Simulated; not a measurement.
A run of the program:

The input input.yaml:

```yaml
crystal:
  lattice: { a: 3.56864951, b: 3.56864951, c: 4.85083346, alpha: 90.0, beta: 90.0, gamma: 120.0 }
  space_group: 164
  setting: { hermann_mauguin: P-3m1 }
  reduce_to_primitive: true
  atoms:
    - { symbol: Pt, position: [0.0, 0.0, 0.0] }
    - { symbol: Se, position: [0.6666666667, 0.3333333333, 0.75] }
kpoints:
  mp_grid: { kspacing: 0.25 }
scf:
  occupations: { method: tetrahedron }
hamiltonian:
  xc: r2scan
  dispersion: d4
  pseudopotentials: { kind: all_electron, lapw: { basis_error: 0.0005 } }
  hubbard:
    sites: [{ species: Pt, l: d, u_eff: 2 }]
    double_counting: amf
    projectors: ortho-atomic
output:
  forces: true
  stress: true
  eigenvalues: true
  dos: { projected: false, de: 0.1, e_range: [-10, 8] }
  hubbard: {}
```

Potentials or basis: all-electron LAPW, scalar-relativistic.

Command:

```bash
$ dft run input.yaml --threads 2 --pin off --max-ram 6144MiB --backend cpu --events-out ev --progress --plain --runs-dir out
```

Hardware: 2 threads of Arm Neoverse V2 (shared host).

Problem. How long does it take, and how much memory?

Solution. Wall time 52 s on 2 threads of Arm Neoverse V2 (shared host), peak memory 0.99 GiB. Counts: scf iterations 13, plane waves 915, k points 62, bands 58.
